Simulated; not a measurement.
# Fe (P6_3/mmc): a series of runs

Runs on Fe. Level: PBE. Tasks: band structure, single point, equation of state.

All numbers are computed with an electronic-structure code; they aren't measurements. Logs are shortened: lines on timing, memory, paths and dates and some standing lists are left out, and cuts for length are marked.

**1. The structure**

Symmetry: P6_3/mmc, No. 194, hexagonal system. Conventional cell: a = 2.434 Å, b = 2.434 Å, c = 3.842 Å, α = 90.00°, β = 90.00°, γ = 120.00°. Fe (site symmetry -6m2) has 12 Fe at 2.38 to 2.43 Å as nearest neighbours.

This isn't the form of Fe at room conditions, which is bcc.

**2. Band structure, PBE, collinear spin, ferromagnetic start**

Contents of input.yaml:

```yaml
crystal:
  lattice:
    - [2.4341575853, 0.0, 0.0]
    - [-1.2170787927, 2.1080423057, 0.0]
    - [0.0, 0.0, 3.84193447]
  atoms:
    - { symbol: Fe, position: [0.6666666667, 0.3333333333, 0.75], spin: 3.0 }
    - { symbol: Fe, position: [0.3333333333, 0.6666666667, 0.25], spin: 3.0 }
hamiltonian:
  xc: pbe
  pseudopotentials: { kind: paw, source: dft }
magnetization:
  spin_polarized: true
kpoints:
  mp_grid: { grid: [12, 12, 7] }
  band_path:
    path:
      - [[0.0, 0.0, 0.0], [0.5, 0.0, 0.0], [0.3333333333, 0.3333333333, 0.0], [0.0, 0.0, 0.0], [0.0, 0.0, 0.5], [0.5, 0.0, 0.5], [0.3333333333, 0.3333333333, 0.5], [0.0, 0.0, 0.5]]
      - [[0.5, 0.0, 0.5], [0.5, 0.0, 0.0]]
      - [[0.3333333333, 0.3333333333, 0.0], [0.3333333333, 0.3333333333, 0.5]]
    npoints: 14
scf:
  occupations: { method: fermi_dirac, width: 0.05 }
  n_extra_bands: 6
output:
  forces: true
  stress: true
  eigenvalues: true
  fatbands: false
```

Potentials or basis: built-in PAW earlier set.

Started as:

```
$ dft run input.yaml --threads 2 --pin off --max-ram 5120MiB --backend cpu --events-out ev --progress --plain --runs-dir out
```

What it wrote:

```text
Warning: the band count 22 (scf.n_extra_bands) hosts the net moment |M| = 6.0000 μB (N_el = 32) but caps the reachable moment at 2·n_bands − N_el = 12.0000 μB, below the 23 bands that the automatic rule leaves for it — a moment growing past the seed, or the majority channel's smearing tail, pins there with fewer empty majority states than that count leaves; raise or omit scf.n_extra_bands unless the cap is intended
Warning: RAYON_NUM_THREADS=2 ignored (pool sized by the plan → 2); use --threads N
scf.n_extra_bands = 6 over 16 filled bands (N_el = 32.0): the run solves 22 bands
Engine: dft, aarch64-unknown-linux-gnu
Pseudopotentials: kind: paw
Pseudopotential: Fe, paw, valence charge 16, recommended cutoff 844 eV (normal), Fe.paw
Functional definition: PBE
  parameter kappa = 0.804
  parameter beta = 0.06672455060314922
  exchange = pbe_x(kappa = kappa, mu = beta*pi^2/3)
  correlation = pbe_c(beta = beta)
Crystal: 2 atoms, lattice volume = 19.714 Å³
Basis set: ecut = 844 eV, 1087 PW (Γ), exchange–correlation on 48×48×80 points (8 copies of the dense FFT grid, shifted against one another)
Bands: 22, of which v1, the nominal top of the filled ones, is band 16 counted from 1 (15 counted from 0)
Symmetry: 24 space group operations
Space group: P63/mmc (ITA 194), of the structure as read, at distance tolerance 2.7e-5 Å
Magnetic group: BNS 194.263 (UNI 1493), of the structure as read, at distance tolerance 2.7e-5 Å
k-points: 76 of 1008
Non-local potential: Fe, projectors of the file, l = 0: 3, l = 1: 3, l = 2: 3, l = 3: 2
PAW form: soft (Blöchl's): semilocal exchange-correlation on the pseudo side does not see the compensation charge
PAW one-centre angular grid: Fe, 590 points (default); XC on 64 Gauss nodes
Initial density: superposition of atomic densities (chi_scale 0.1, normalization cell)
Starting moments: Σ|m| = 6 μB on 2 of 2 sites
Initial wavefunctions: pseudopotential atomic-orbital guess
Functional: x = pbe(κ = 0.804, μ = 0.2195149727645171), c = pbe(β = 0.06672455060314922)
SCF iter   1: F=—  HF=-8967.861694 eV  |F-HF|=—  |Δ(HF+E_count)|=         —  Δρ=3.01e-1 (↑3.01e-1 ↓2.14e-1)  dr2=1.49e0  dr2_m=1.19e1  M=0.965 μB ∫|m|=1.008 μB  β_m=0.30  ethr=3.10e-3  ⟨swp⟩=4.8  Hψ=12311  notcnv=0
Mixer restart at iter 1: flushing history
preconditioner: auto → none  [metal: Δε(μ)=0.005 eV  Ē_g=8.299 eV  σ=0.050 eV  W_gap=0.03  n_scr=2 (ndim 8)  ℏωp=33.5 eV  f_vac=0.000  D(μ)=2.54/eV (n_scr^D=34)  sad-step TF]
SCF iter   2: F=—  HF=-8966.251311 eV  |F-HF|=—  |Δ(HF+E_count)|=    1.61e0  Δρ=2.02e-1 (↑2.02e-1 ↓1.73e-1)  dr2=2.37e-1  dr2_m=6.32e0  M=0.842 μB ∫|m|=0.882 μB  β_m=0.65  ethr=3.10e-3  ⟨swp⟩=2.8  Hψ=6852  notcnv=0  defer=49
SCF iter   3: F=—  HF=-8966.104189 eV  |F-HF|=—  |Δ(HF+E_count)|=   1.47e-1  Δρ=9.80e-2 (↑9.80e-2 ↓2.89e-2)  dr2=1.72e0  dr2_m=3.06e-1  M=0.148 μB ∫|m|=0.198 μB  β_m=0.53  ethr=7.40e-4  ⟨swp⟩=3.0  Hψ=7447  notcnv=0  defer=49
SCF iter   4: F=—  HF=-8965.523968 eV  |F-HF|=—  |Δ(HF+E_count)|=   5.80e-1  Δρ=1.07e-2 (↑8.93e-3 ↓1.07e-2)  dr2=6.22e-4  dr2_m=1.70e-2  M=0.067 μB ∫|m|=0.112 μB  β_m=0.74  ethr=7.40e-4  ⟨swp⟩=3.0  Hψ=8484  notcnv=0  defer=19
SCF iter   5: F=—  HF=-8965.528140 eV  |F-HF|=—  |Δ(HF+E_count)|=   4.17e-3  Δρ=2.23e-3 (↑1.98e-3 ↓2.23e-3)  dr2=1.84e-4  dr2_m=6.99e-4  M=0.013 μB ∫|m|=0.036 μB  β_m=0.87  ethr=1.94e-6  ⟨swp⟩=2.2  Hψ=6946  notcnv=0
SCF iter   6: F=—  HF=-8965.528900 eV  |F-HF|=—  |Δ(HF+E_count)|=   7.61e-4  Δρ=3.34e-4 (↑3.34e-4 ↓2.41e-4)  dr2=4.10e-6  dr2_m=1.38e-5  M=0.001 μB ∫|m|=0.005 μB  β_m=0.93  ethr=5.73e-7  ⟨swp⟩=2.2  Hψ=5452  notcnv=0
SCF iter   7: F=—  HF=-8965.528923 eV  |F-HF|=—  |Δ(HF+E_count)|=   2.24e-5  Δρ=1.07e-4 (↑1.07e-4 ↓1.75e-5)  dr2=1.67e-6  dr2_m=5.41e-7  M=0.000 μB ∫|m|=0.001 μB  β_m=0.96  ethr=1.28e-8  ⟨swp⟩=2.0  Hψ=5396  notcnv=0
SCF iter   8: F=—  HF=-8965.528924 eV  |F-HF|=—  |Δ(HF+E_count)|=   1.17e-6  Δρ=1.97e-5 (↑1.97e-5 ↓8.44e-6)  dr2=5.74e-8  dr2_m=2.00e-8  M=0.000 μB ∫|m|=0.000 μB  β_m=0.91  ethr=5.22e-9  ⟨swp⟩=2.7  Hψ=5665  notcnv=0
SCF iter   9: F=—  HF=-8965.528924 eV  |F-HF|=—  |Δ(HF+E_count)|=   2.20e-8  Δρ=3.63e-6 (↑3.63e-6 ↓1.48e-6)  dr2=1.15e-9  dr2_m=1.04e-9  M=0.000 μB ∫|m|=0.000 μB  β_m=0.96  ethr=1.79e-10  ⟨swp⟩=2.8  Hψ=5785  notcnv=0
SCF iter  10: F=—  HF=-8965.528924 eV  |F-HF|=—  |Δ(HF+E_count)|=  8.13e-10  Δρ=3.14e-7 (↑1.53e-7 ↓3.14e-7)  dr2=1.64e-11  dr2_m=5.05e-12  M=-0.000 μB ∫|m|=0.000 μB  β_m=0.98  ethr=3.59e-12  ⟨swp⟩=2.5  Hψ=5648  notcnv=0
SCF iter  11: F=-8965.528924 eV  HF=-8965.528924 eV  |F-HF|=1.64e-11  |Δ(HF+E_count)|=  3.64e-12  Δρ=2.18e-7 (↑2.18e-7 ↓1.27e-7)  dr2=1.65e-11  dr2_m=4.72e-13  M=-0.000 μB ∫|m|=0.000 μB  ethr=1.00e-12  ⟨swp⟩=1.0  Hψ=7296  notcnv=0
SCF 1 converged in 11 iterations: F = -8965.528924 eV  dr2 = 1.65e-11
WARN: the starting moments were not kept: the SCF closed with an absolute magnetisation of 1.7e-6 μB, where they sum to 6 μB in size (2 sites). That is at most 0.1 of that sum. Measured as dr2_m measures the in/out step, that magnetisation stands 1.8e-12 eV from none, at or under the dr2_threshold of 1.0e-7 eV: it is no larger than a step whose dr2_m would equal this threshold. The system may hold no moment; this SCF shows only that its start led to no more than that. To try another start: raise the starting moments (crystal.atoms[].spin, magnetization.per_species, magnetization.initial_magnetization, or on a non-collinear deck that types none of these the spinor_matrix: blocks that start its atoms; where the total moment is fixed, keep their sum and leave initial_magnetization as it is; typed ones take the place of any that the run laid by itself, positive ones on a crystal's lanthanoids without a Hubbard term where scf.initial_density.shell_occupations: [] is typed) or, if the notice of its spin-set hold's release reads "site moments contracting" or "site moments show no strong build", lengthen the hold (scf.mixing.spin_hold: { on: { confirm: 4 } }). Each may lead to a state that holds a moment. A second SCF, from the converged charge density, with the starting moments and any scf.initial_density.shell_occupations laid on it anew, would have followed, and was not run: the deck does not ask for one (magnetization.retry_lost_moments is false, the default). To let it run, set magnetization.retry_lost_moments: true and run the deck again, where that key's refused combinations let it; where memory then withholds it, that run's warning says so.
NSCF: frozen V_eff on 129 k-points
SCF converged after 11 iterations
Magnetization: -0.0000 μB (16.0000 up, 16.0000 down)
Absolute magnetization: 0.0000 μB (∫|ρ↑−ρ↓|, with the PAW one-centre terms)
Spin contamination: 0.0000 ħ² per cell (⟨S²⟩ above its minimum at these occupations)
Per-site moments (μB) at R_I (Å): [(-7.651754543213954e-7, 0.9818155270763972), (-7.651754544074803e-7, 0.9818155270763972)]
Free energy (F): -8965.528924 eV
Harris-Foulkes:  -8965.528924 eV  (|F-HF|=1.64e-11)
Internal energy: -8965.509426 eV  (E = F + TS)
E sigma→0 (E₀):  -8965.519175 eV
Entropy (-TS):   -0.019498 eV (-9.749 meV/atom)
Fermi energy:    22.423871 eV
--- Per-component energies (eV) ---
  E_band       = -313.528825
  E_kinetic    = 1190.391273
  E_local      = -4840.032504  (includes V_loc(G=0)·N_el)
  E_nonlocal   = 1005.726696
  E_hartree    = 1443.913494
  E_xc         = -301.450833
  E_vxc        = -389.595372  (∫ρ·V_xc dr)
  E_paw        = -2499.387951  (= ΣΔE_a)
  E_vpaw       = -167.845642  (= ΣTr[D̂ρ^β])
  E_aug_tail   = 0.000036  (compensation charges beyond the density's cutoff)
  E_ewald      = -4964.669638
  E_smearing   = -0.019498  (= −TS)
  E_closure    = 0.000000  (closes the sum)
  Σ components = -8965.528924   (vs F -8965.528924, Δ=0.00e0)
--- Forces (eV/Å), atoms counted from 1 ---
  atom   1  Fe    -0.00000000    -0.00000000     0.00000000
  atom   2  Fe     0.00000000     0.00000000     0.00000000
  max |Σ_I F_I| component: 0.00e0 eV/Å
--- Stress (GPa, compression-positive) ---
        9.878867      -0.000000       0.000000
       -0.000000       9.878867       0.000000
        0.000000       0.000000      12.026380
  P = ⅓ Tr σ = 10.5947 GPa (105.947 kbar)
--- Band table (eV; the first three rows and the last of 152) ---
  k-point 0 ↑: bands = ["-64.9099", "-64.7540", "-31.2821", "-30.6718", "-30.6718", "-30.5626", "-30.5626", "-30.5452", "13.1807", "17.2053", "20.6531", "20.6531", "20.8074", "21.1522", "21.1522", "21.5058", "21.5058", "22.8731", "23.1637", "23.1637", "31.5069", "43.9155"]
  k-point 1 ↑: bands = ["-64.9023", "-64.7618", "-31.2466", "-30.6664", "-30.6664", "-30.5827", "-30.5680", "-30.5680", "13.4163", "17.1761", "20.5613", "20.5613", "20.7199", "21.0581", "21.0581", "21.7111", "21.7111", "22.1827", "23.1609", "23.1609", "32.5981", "43.7589"]
  k-point 2 ↑: bands = ["-64.8808", "-64.7836", "-31.1464", "-30.6871", "-30.6513", "-30.6513", "-30.5832", "-30.5832", "14.0948", "16.9482", "20.4572", "20.4572", "20.4954", "20.8391", "20.8391", "20.9634", "22.1306", "22.1306", "23.1011", "23.1011", "35.1280", "43.2396"]
  k-point 75 ↓: bands = ["-64.7431", "-64.7431", "-31.1114", "-31.1114", "-30.9674", "-30.9147", "-30.6711", "-30.6711", "18.7853", "18.8712", "18.8712", "18.9822", "20.0560", "20.0560", "21.5564", "21.8429", "23.1883", "23.1883", "29.5421", "29.5421", "30.6881", "32.0639"]
```

It took 7.8 s on 2 threads of Arm Neoverse V2, shared host; peak memory 0.42 GiB.

What came out:

```
Free energy            : -8965.5289 eV
Pressure               : 10.6 GPa
Band gap on the k mesh : none (metal or under the smearing width)
Net moment             : 0.00 μB per cell
Absolute moment        : 0.00 μB per cell
```

Stress tensor (GPa, compression positive):
```
 9.88  0.00  0.00
 0.00  9.88  0.00
 0.00  0.00 12.03
```

Levels at the corners of the path, in eV from the Fermi level:
Spin up:
| point | band 14 | band 15 | band 16 | band 17 | band 18 | band 19 |
| --- | --- | --- | --- | --- | --- | --- |
| Γ | -1.27 | -1.27 | -0.92 | -0.92 | 0.45 | 0.74 |
| M | -1.63 | -1.14 | 0.85 | 1.09 | 1.14 | 2.76 |
| K | -2.15 | -0.80 | 0.63 | 0.63 | 0.88 | 5.74 |
| Γ | -1.27 | -1.27 | -0.92 | -0.92 | 0.45 | 0.74 |
| A | -1.90 | -1.90 | -1.90 | 0.33 | 0.33 | 0.33 |
| L | -0.71 | 0.06 | 0.06 | 1.00 | 1.00 | 2.50 |
| H | -2.38 | -0.76 | -0.76 | 0.77 | 0.77 | 7.14 |
| A | -1.90 | -1.90 | -1.90 | 0.33 | 0.33 | 0.33 |
| L | -0.71 | 0.06 | 0.06 | 1.00 | 1.00 | 2.50 |
| M | -1.63 | -1.14 | 0.85 | 1.09 | 1.14 | 2.76 |
| K | -2.15 | -0.80 | 0.63 | 0.63 | 0.88 | 5.74 |
| H | -2.38 | -0.76 | -0.76 | 0.77 | 0.77 | 7.14 |
Spin down:
| point | band 14 | band 15 | band 16 | band 17 | band 18 | band 19 |
| --- | --- | --- | --- | --- | --- | --- |
| Γ | -1.27 | -1.27 | -0.92 | -0.92 | 0.45 | 0.74 |
| M | -1.63 | -1.14 | 0.85 | 1.09 | 1.14 | 2.76 |
| K | -2.15 | -0.80 | 0.63 | 0.63 | 0.88 | 5.74 |
| Γ | -1.27 | -1.27 | -0.92 | -0.92 | 0.45 | 0.74 |
| A | -1.90 | -1.90 | -1.90 | 0.33 | 0.33 | 0.33 |
| L | -0.71 | 0.06 | 0.06 | 1.00 | 1.00 | 2.50 |
| H | -2.38 | -0.76 | -0.76 | 0.77 | 0.77 | 7.14 |
| A | -1.90 | -1.90 | -1.90 | 0.33 | 0.33 | 0.33 |
| L | -0.71 | 0.06 | 0.06 | 1.00 | 1.00 | 2.50 |
| M | -1.63 | -1.14 | 0.85 | 1.09 | 1.14 | 2.76 |
| K | -2.15 | -0.80 | 0.63 | 0.63 | 0.88 | 5.74 |
| H | -2.38 | -0.76 | -0.76 | 0.77 | 0.77 | 7.14 |

Caveat: the starting moments collapsed, and a magnetic state may lie lower; the starting moments weren't kept.

(Continued in part 2 of 2.)
